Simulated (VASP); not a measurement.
# Re (P-1) in VASP: single point with LDA

Aim: the single point of Re with LDA.

All numbers are computed with VASP 6.6.1; they aren't measurements. Logs are shortened: lines on timing, memory, paths and dates and some standing lists are left out, and cuts for length are marked.

### 1 The structure

The typed cell holds 1 atom: a = 2.883 Å, b = 2.894 Å, c = 2.882 Å, α = 59.83°, β = 58.82°, γ = 59.52°.

This isn't the form of Re at room conditions, which is hcp.

### 2 Single point, LDA

Input file INCAR:

```
PREC = Accurate ; ENCUT = 520
EDIFF = 1E-6 ; ISMEAR = 0
SIGMA = 0.1 ; LREAL = F
LASPH = T ; NELM = 100
ALGO = Fast ; ISIF = 2
LWAVE = F ; LCHARG = F
GGA = CA ; NBANDS = 10
```

Input file KPOINTS:

```
regular mesh
0
Gamma
  7 7 7
```

Input file POSCAR:

```
Re
1.0
    0.0274100000      2.0473000000      2.0300400000
    2.0414900000      0.0058800000      2.0515700000
    2.0240700000      2.0514200000      0.0233000000
Re
1
Direct
    0.0000000000      0.0000000000      0.0000000000
```

Potentials or basis: VASP PAW LDA potentials, release 64 (Re).

Started as:

```
$ cat potpaw_LDA.64/Re/POTCAR > POTCAR
$ mpirun -np 1 vasp_std > vasp.out
```

OUTCAR:

```text
PREC = Accurate
   ENCUT = 520
   EDIFF = 1E-6
   ISMEAR = 0
   LREAL = F
   LASPH = T
   NELM = 100
   ISIF = 2
   GGA = CA

 ion  position               nearest neighbor table
   1  0.000  0.000  0.000-

  LATTYP: Found a triclinic cell.
 ALAT       =     2.8832708856
 B/A-ratio  =     1.0038062139
 C/A-ratio  =     0.9818166143
 COS(alpha) =     0.0049775617
 COS(beta)  =     0.4913692633
 COS(gamma) =     0.5072281360

  Lattice vectors:

 A1 = (  -0.0274100000,  -2.0473000000,  -2.0300400000)
 A2 = (  -2.0414900000,  -0.0058800000,  -2.0515700000)
 A3 = (   1.9966600000,   0.0041200000,  -2.0067400000)

Analysis of symmetry for initial positions (statically):
=====================================================================
 Subroutine PRICEL returns:
 Original cell was already a primitive cell.

 Routine SETGRP: Setting up the symmetry group for a
 triclinic supercell.

 Subroutine GETGRP returns: Found  2 space group operations
 (whereof  2 operations were pure point group operations)
 out of a pool of  2 trial point group operations.

The static configuration has the point symmetry S_2 .

Analysis of symmetry for dynamics (positions and initial velocities):
=====================================================================
 Subroutine PRICEL returns:
 Original cell was already a primitive cell.

 Routine SETGRP: Setting up the symmetry group for a
 triclinic supercell.

 Subroutine GETGRP returns: Found  2 space group operations
 (whereof  2 operations were pure point group operations)
 out of a pool of  2 trial point group operations.

The dynamic configuration has the point symmetry S_2 .

 Subroutine INISYM returns: Found  2 space group operations
 (whereof  2 operations are pure point group operations),
 and found     1 'primitive' translations

----------------------------------------------------------------------------------------

                                     Primitive cell

  volume of cell :      16.7663

  direct lattice vectors                    reciprocal lattice vectors
     0.027410000  2.047300000  2.030040000    -0.251009585  0.244834082  0.249074578
     2.041490000  0.005880000  2.051570000     0.245538353 -0.245033878  0.243801921
     2.024070000  2.051420000  0.023300000     0.249801677  0.243827194 -0.249273157

  length of vectors
     2.883270886  2.894245231  2.881965696     0.430101947  0.423992996  0.428940189

  position of ions in fractional coordinates (direct lattice)
     0.000000000  0.000000000  0.000000000

  ion indices of the primitive-cell ions
   primitive index   ion index
                 1           1

----------------------------------------------------------------------------------------

 KPOINTS: regular mesh

Automatic generation of k-mesh.
 Grid dimensions read from file:
 generate k-points for:    7    7    7

 Generating k-lattice:

  Cartesian coordinates                     Fractional coordinates (reciprocal lattice)
    -0.035858512  0.034976297  0.035582083     0.142857143 -0.000000000  0.000000000
     0.035076908 -0.035004840  0.034828846     0.000000000  0.142857143  0.000000000
     0.035685954  0.034832456 -0.035610451     0.000000000  0.000000000  0.142857143

  Length of vectors
     0.061443135  0.060570428  0.061277170

  Shift w.r.t. Gamma in fractional coordinates (k-lattice)
     0.000000000  0.000000000  0.000000000

 Subroutine IBZKPT returns following result:
 ===========================================

 Found    172 irreducible k-points:

 Following reciprocal coordinates:
            Coordinates               Weight
  0.000000  0.000000  0.000000      1.000000
  0.142857 -0.000000  0.000000      2.000000
  0.285714 -0.000000  0.000000      2.000000
  0.428571 -0.000000  0.000000      2.000000
 -0.000000  0.142857 -0.000000      2.000000
  0.142857  0.142857 -0.000000      2.000000
[... 16 lines left out ...]
 -0.428571  0.428571  0.000000      2.000000
 -0.285714  0.428571 -0.000000      2.000000
 [... further k-points ...]
   k-points           NKPTS =    172   k-points in BZ     NKDIM =    172   number of bands    NBANDS=     10
   number of dos      NEDOS =    301   number of ions     NIONS =      1
   total plane-waves  NPLWV =  13824
   dimension x,y,z NGX =    24 NGY =   24 NGZ =   24
   dimension x,y,z NGXF=    48 NGYF=   48 NGZF=   48
   ions per type =               1
   NGX,Y,Z   is equivalent  to a cutoff of  13.84, 13.79, 13.84 a.u.
   NGXF,Y,Z  is equivalent  to a cutoff of  27.68, 27.57, 27.69 a.u.
 SYSTEM =  unknown system
   PREC   = accura    normal or accurate (medium, high low for compatibility)
   ISTART =      0    job   : 0-new  1-cont  2-samecut
   ICHARG =      2    charge: 1-file 2-atom 10-const
   ISPIN  =      1    spin polarized calculation?
   LNONCOLLINEAR =      F non collinear calculations
   LSORBIT =      F    spin-orbit coupling
   LASPH  =      T    aspherical Exc in radial PAW
   ENCUT  =  520.0 eV  38.22 Ry    6.18 a.u.   5.36  5.38  5.36*2*pi/ulx,y,z
   NELM   =    100;   NELMIN=  2; NELMDL= -5     # of ELM steps
   EDIFF  = 0.1E-05   stopping-criterion for ELM
   LREAL  =      F    real-space projection
   EDIFFG = 0.1E-04   stopping-criterion for IOM
   NSW    =      0    number of steps for IOM
   IBRION =     -1    ionic relax: 0-MD 1-quasi-New 2-CG
   NFREE  =      0    steps in history (QN), initial steepest desc. (CG)
   ISIF   =      2    stress and relaxation
   ISYM   =      2    0-nonsym 1-usesym 2-fastsym
   POTIM  = 0.5000    time-step for ionic-motion
   TEBEG  =    0.0;   TEEND  =   0.0 temperature during run
   PSTRESS=    0.0 pullay stress
   NELECT =       7.0000    total number of electrons
   NUPDOWN=      -1.0000    fix difference up-down
   EMIN   =  10.00;   EMAX   =-10.00  energy-range for DOS
   EFERMI =   0.00;   METHOD = LEGACY
   ISMEAR =     0;   SIGMA  =   0.10  broadening in eV -4-tet -1-fermi 0-gaus
   EFERMI_NEDOS =   21; number of points for ismear=-14 and -15
   IALGO  =     68    algorithm
   IMIX   =      4    mixing-type and parameters
     AMIX     =   0.40;   BMIX     =  1.00
     AMIX_MAG =   1.60;   BMIX_MAG =  1.00
  volume/ion in A,a.u.               =      16.77       113.14
  Fermi-wavevector in a.u.,A,eV,Ry     =   1.223570  2.312211 20.369590  1.497123
  Thomas-Fermi vector in A             =   2.358676
   LORBIT       =      0    0 simple, 1 ext, 2 COOP (PROOUT), +10 PAW based schemes
   GGA     = CA    functional components
   LHFCALC =     F    Hartree Fock is set to
   AEXX    =    0.0000 exact exchange contribution
   IVDW    =     0    specifies the selected vdW correction
   LEPSILON=     F    determine dielectric tensor
   LRPA    =     F    only Hartree local field effects (RPA)
 non-spin polarized calculation
 RMM-DIIS sequential band-by-band and
 Gauss-broadening in eV      SIGMA  =   0.10
  energy-cutoff  :      520.00
  volume of cell :       16.77
 maximum number of plane-waves:       468
 NGX is ok and might be reduce to    24
   NGX = 11   NGY = 11   NGZ = 11

 number of electron       7.0000000 magnetization

 Free energy of the ion-electron system (eV)
  ---------------------------------------------------
  ext. energy  EPLUGINS =         0.00000000
  ---------------------------------------------------
  free energy    TOTEN  =       -13.34059457 eV

  energy without entropy =      -13.33358925  energy(sigma->0) =      -13.33709191

 E-fermi :   6.5700     XC(G=0): -13.1470

 val. band max:        6.5697814608   @ k =  -0.1429  -0.2857   0.4286
 cond. band min:       6.6091694742   @ k =  -0.0000   0.1429   0.1429
 fundamental gap:      0.0393880134
 Fermi energy:         6.5700369810

 k-point     1 :       0.0000    0.0000    0.0000
  band No.  band energies     occupation
      1      -2.6201      2.00000
      2       4.7677      2.00000
      3       4.8286      2.00000
      4       5.1515      2.00000
      5       7.4313      0.00000
      6       7.6129      0.00000
      7      20.3568      0.00000
      8      24.9967      0.00000
      9      25.1019      0.00000
     10      25.6930      0.00000

 k-point     2 :       0.1429   -0.0000    0.0000
  band No.  band energies     occupation
      1      -1.8152      2.00000
      2       4.5764      2.00000
      3       5.1207      2.00000
      4       5.2666      2.00000
      5       7.2444      0.00000
      6       7.3721      0.00000
      7      21.6648      0.00000
      8      22.7693      0.00000
      9      26.4835      0.00000
     10      26.6027      0.00000

 k-point     3 :       0.2857   -0.0000    0.0000
  band No.  band energies     occupation
      1      -0.0935      2.00000
      2       4.3771      2.00000
      3       5.1675      2.00000
      4       5.2748      2.00000
      5       7.8922      0.00000
      6       7.9730      0.00000
      7      19.1460      0.00000
      8      22.6829      0.00000
      9      28.8633      0.00000
     10      29.3786      0.00000

 k-point     4 :       0.4286   -0.0000    0.0000
  band No.  band energies     occupation
      1       0.5838      2.00000
      2       4.7362      2.00000
      3       4.8420      2.00000
      4       6.2421      2.00000
      5       9.2526      0.00000
      6       9.5033      0.00000
      7      15.7320      0.00000
      8      20.0884      0.00000
      9      25.4845      0.00000
     10      25.6701      0.00000
[... 222 lines left out ...]
 k-point    22 :       0.4286    0.4286    0.0000
  band No.  band energies     occupation
      1       0.8878      2.00000
      2       1.6767      2.00000
      3       8.0199      0.00000
      4       9.3987      0.00000
      5       9.6201      0.00000
      6       9.7845      0.00000
      7      18.4962      0.00000
      8      18.6203      0.00000
      9      18.8870      0.00000
     10      26.4992      0.00000

 k-point    23 :      -0.4286    0.4286    0.0000
  band No.  band energies     occupation
      1       1.1916      2.00000
      2       1.9450      2.00000
      3       7.0006      0.00000
      4       8.7364      0.00000
      5       9.9091      0.00000
      6      12.6688      0.00000
      7      15.1131      0.00000
      8      18.7300      0.00000
      9      19.1867      0.00000
     10      27.6979      0.00000

 k-point    24 :      -0.2857    0.4286   -0.0000
  band No.  band energies     occupation
      1       2.0017      2.00000
      2       3.0420      2.00000
      3       4.9329      2.00000
      4       6.9313      0.00000
      5       9.3395      0.00000
      6      13.3263      0.00000
      7      14.0135      0.00000
      8      20.2185      0.00000
      9      22.5208      0.00000
     10      25.6619      0.00000

 [... further k-points ...]
[... 5 lines left out ...]
  --------------------------------------------------------------------------------------
  -------------------------------------------------------------------------------------
  Total       -4.4575758     -4.7177741     -4.5420847     -0.0442813     -0.0113070     -0.1440244
  in kB     -425.9639436   -450.8283723   -434.0395751     -4.2315022     -1.0804962    -13.7629097
  external PRESSURE =    -436.9439637 kB  Pullay stress =       0.0000000 kB

 VOLUME and BASIS-vectors are now :
 -----------------------------------------------------------------------------
  energy-cutoff  :      520.00
  volume of cell :       16.77
      direct lattice vectors                 reciprocal lattice vectors
     0.027410000  2.047300000  2.030040000    -0.251009585  0.244834082  0.249074578
     2.041490000  0.005880000  2.051570000     0.245538353 -0.245033878  0.243801921
     2.024070000  2.051420000  0.023300000     0.249801677  0.243827194 -0.249273157

 POSITION                                       TOTAL-FORCE (eV/Angst)
 -----------------------------------------------------------------------------------
      0.00000      0.00000      0.00000        -0.000000      0.000000     -0.000000
 -----------------------------------------------------------------------------------
    total drift:                               -0.000000      0.000000      0.000000

  FREE ENERGIE OF THE ION-ELECTRON SYSTEM (eV)
  ---------------------------------------------------
  free  energy   TOTEN  =       -13.3405945668 eV

  energy  without entropy=      -13.3335892522  energy(sigma->0) =      -13.33709191
```

It took 22 s on 1 thread of Intel Xeon Platinum 8259CL at 2.50GHz (Skylake/Cascade Lake), shared host; peak memory 0.15 GiB.

What came out:

```
Free energy            : -13.3406 eV
Pressure               : -43.7 GPa
Band gap on the k mesh : none (metal or under the smearing width)
```

Levels at points of the mesh, in eV from the Fermi level:
| k point | band 1 | band 2 | band 3 | band 4 | band 5 | band 6 | band 7 | band 8 | band 9 |
| --- | --- | --- | --- | --- | --- | --- | --- | --- | --- |
| (0.00, 0.00, 0.00) | -9.19 | -1.80 | -1.74 | -1.42 | 0.86 | 1.04 | 13.79 | 18.43 | 18.53 |

Caveat: the k mesh is coarse (spacing up to 0.39 Å⁻¹), so the values aren't converged; the pressure on the cell as given is tens of GPa.
